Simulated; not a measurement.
# TiRu under strains and displacements

Theory: DFT PBEsol, scalar-relativistic, plane waves, PAW.

Settings: cutoff 420 eV, Γ-centred mesh 14×14×14 on the computed 2-atom cell, Gaussian smearing of 0.10 eV; no spin polarisation.

Reference cell:

```
Ti Ru
1.0
     3.06700    0.00000    0.00000
     0.00000    3.06700    0.00000
     0.00000    0.00000    3.06700
Ti Ru
1 1
Direct
  0.50000 0.50000 0.50000
  0.00000 0.00000 0.00000
```

Each variant moves atoms of this cell by the vectors given, if any (Å), and then applies a symmetric strain (tensor components, Cartesian axes). The reference cell isn't relaxed at this level. Energies are per atom at zero smearing, counted from the lowest variant. Pressure is positive in compression.

1. strain (xx yy zz yz xz xy, %) -2.57 -2.57 -2.57 0.00 0.00 0.00
2. strain (xx yy zz yz xz xy, %) -0.62 -0.62 -0.62 0.00 0.00 0.00
3. strain (xx yy zz yz xz xy, %) -2.37 -2.37 -2.37 0.00 0.00 0.00

```csv
result,ΔE (meV/atom),P (GPa)
A,28.7,13.52
B,0.0,-0.45
C,36.0,15.30
```

Task: Which variant gave which result?

Result: A is 3, B is 2, C is 1. The pressure falls as the cell grows: from the smallest volume to the largest the variants are 1, 3, 2.

Timing: 3 timed runs behind this (PBEsol single point; inputs of 2 atoms) took 3.8 to 4.4 s of wall time each, on one thread (processor not recorded). The program was a development build.
